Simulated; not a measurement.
**Convergence notes, G0W0 on KF (Fm-3m)**

A 2-atom cell of KF started from a crystallographic database, relaxed with r2SCAN; one-shot G0W0 without spin-orbit coupling. The values are computed, spin-unpolarised, and not measurements.

Space group Fm-3m (No. 225). a = 5.318 Å, b = 5.318 Å, c = 5.318 Å, α = 90.00°, β = 90.00°, γ = 90.00°

| atom | site | symmetry | x | y | z |
| --- | --- | --- | --- | --- | --- |
| K | 4a | m-3m | 0.0000 | 0.0000 | 0.0000 |
| F | 4b | m-3m | 0.5000 | 0.0000 | 0.0000 |

Gaps are read over the mesh points alone. G0W0 values are finite-basis, finite-mesh values.

| start | potentials | frequency model | mesh | empty bands | screening cutoff (eV) | Kohn-Sham gap (eV) | G0W0 gap (eV) |
| --- | --- | --- | --- | --- | --- | --- | --- |
| PBE | PAW | contour deformation | 6×6×6 | 85 | 100 | 6.26 | 9.60 |
| PBE | PAW | contour deformation | 6×6×6 | 206 | 180 | 6.26 | 9.75 |
| PBE | PAW | contour deformation | 6×6×6 | 400 | 260 | 6.26 | 9.86 |
| HSE06 | PAW | contour deformation | 6×6×6 | 206 | 180 | 8.26 | 10.66 |
| r2SCAN | PAW | contour deformation | 6×6×6 | 206 | 180 | 6.91 | 10.06 |
| PBE0 | PAW | contour deformation | 6×6×6 | 206 | 180 | 9.04 | 10.90 |
| PBE | PAW | Godby-Needs pole | 6×6×6 | 206 | 180 | 6.26 | 9.73 |
| PBE | PAW | contour deformation | 8×8×8 | 61 | 80 | 6.26 | 9.60 |
| PBE | norm-conserving | contour deformation | 6×6×6 | 206 | 180 | 6.25 | 9.74 |

Over the mesh points the PBE gap of 6.26 eV becomes a quasiparticle gap of 9.86 eV (direct at Γ), a change of +3.60 eV. Renormalisation factors Z lie between 0.78 and 0.89.

Raising bands and cutoff together moves the gap by +0.15 eV (100 to 180 eV), then +0.11 eV (180 to 260 eV); the last step is still large, so the basis limit isn't reached. Starting from HSE06 (8.26 eV against PBE's 6.26 eV) gives 10.66 eV, +0.91 eV from G0W0@PBE at the same screening cutoff. Starting from r2SCAN (6.91 eV against PBE's 6.26 eV) gives 10.06 eV, +0.31 eV from G0W0@PBE at the same screening cutoff. Starting from PBE0 (9.04 eV against PBE's 6.26 eV) gives 10.90 eV, +1.15 eV from G0W0@PBE at the same screening cutoff. The Godby-Needs plasmon pole differs from contour deformation by -0.02 eV. Norm-conserving potentials (wave cutoff 1320 eV against 420 eV) shift the quasiparticle gap by -0.01 eV and the PBE gap by -0.01 eV. r2SCAN runs take a wave cutoff of 500 eV.

Cost: 9 timed runs behind this (inputs of 2 atoms) took 55 s to 6.1 min of wall time each (median 88 s), on one NVIDIA H100 GPU, with 2 threads of AMD EPYC 7R13 (Zen 3). The hosts were shared, and the program was a development build.
